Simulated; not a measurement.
Input for the program (plane-wave DFT), Al$_{2}$Os:

```yaml
crystal:
  lattice:
    - [-1.5776634096, 1.5776634096, 4.1512701384]
    - [1.5776634096, -1.5776634096, 4.1512701384]
    - [1.5776634096, 1.5776634096, -4.1512701384]
  atoms:
    - { symbol: Al, position: [0.33866814, 0.33866814, 0.0] }
    - { symbol: Al, position: [0.66133186, 0.66133186, 0.0] }
    - { symbol: Os, position: [0.0, 0.0, 0.0] }
basis:
  ecutwfc: 420
kpoints:
  mp_grid: { grid: [6, 6, 6] }
hamiltonian:
  xc: pbe
scf:
  occupations: { method: gaussian, width: 0.17 }
  n_extra_bands: 5
output:
  forces: true
  stress: true
  eigenvalues: true
```

Command:

```bash
dft run input.yaml --threads 1 --pin off --max-ram 1331MiB --backend cpu --events-out ev --progress --plain --runs-dir out
```

Output, shortened (HF is the Harris–Foulkes energy, dr2 the density residual in eV):

```text
basis.fft_grid_basis auto: the FFT boxes are laid along the combinations [[1, 0, 1], [0, 1, 1], [0, 0, 1]] of the cell's own vectors, 3.155, 3.155 and 4.713 Å long. The dense box has 24×24×32 points. Along the cell's own vectors, as sized, it would have 32×32×32, 1.78 times as many. Of the 16 symmetry operations that the crystal satisfies within crystal.symmetry.tolerance (time reversal apart …
scf.n_extra_bands = 5 over 11 filled bands (N_el = 22.0): the run solves 16 bands
Pseudopotential: Al, paw, valence charge 3, recommended cutoff 420 eV (normal)
Pseudopotential: Os, paw, valence charge 16, recommended cutoff 420 eV (normal)
Crystal: 3 atoms, lattice volume = 41.330 Å³
Basis set: ecut = 420 eV, 793 PW (Γ), FFT grids on a1+a3, a2+a3, a3, exchange–correlation on 48×48×64 points (8 copies of the dense FFT grid, shifted against one another)
Bands: 16, of which v1, the nominal top of the filled ones, is band 11 counted from 1 (10 counted from 0)
Symmetry: 16 space group operations
Space group: I4/mmm (ITA 139), of the structure as read, at distance tolerance 3.5e-5 Å
k-points: 30 of 216
Initial density: superposition of atomic densities, corrected by the library's trained network
SCF iter   1: HF=-12461.157979 eV  Δρ=3.76e-3  dr2=6.50e-3
SCF iter   2: HF=-12461.156950 eV  Δρ=1.59e-3  dr2=8.15e-4
SCF iter   3: HF=-12461.156943 eV  Δρ=2.64e-4  dr2=1.42e-5
SCF iter   4: HF=-12461.156940 eV  Δρ=5.98e-5  dr2=6.11e-7
SCF iter   5: F=-12461.156940 eV  HF=-12461.156940 eV  Δρ=7.69e-6  dr2=8.15e-9
SCF iter   6: F=-12461.156940 eV  HF=-12461.156940 eV  Δρ=1.29e-6  dr2=2.84e-10
SCF 1 converged in 6 iterations: F = -12461.156940 eV  dr2 = 2.84e-10
SCF converged after 6 iterations
Free energy (F): -12461.156940 eV
E sigma→0 (E₀):  -12461.156702 eV
Entropy (-TS):   -0.000476 eV (-0.159 meV/atom)
Fermi energy:    15.045639 eV
--- Forces (eV/Å), atoms counted from 1 ---
  atom   1  Al     0.00000000     0.00000000    -0.11973618
  atom   2  Al     0.00000000     0.00000000     0.11973618
  atom   3  Os    -0.00000000    -0.00000000    -0.00000000
--- Stress (GPa, compression-positive) ---
        4.572441       0.000000      -0.000000
        0.000000       4.572441       0.000000
       -0.000000      -0.000000       4.429203
  P = ⅓ Tr σ = 4.5247 GPa (45.247 kbar)
```

Settings here are deliberately varied, not converged.

Of two timed runs behind this (PBE single point; inputs of 3 atoms), the shorter needed 2.6 s of wall time and the longer 2.7 s, on one thread (processor not recorded). The program was a development build.
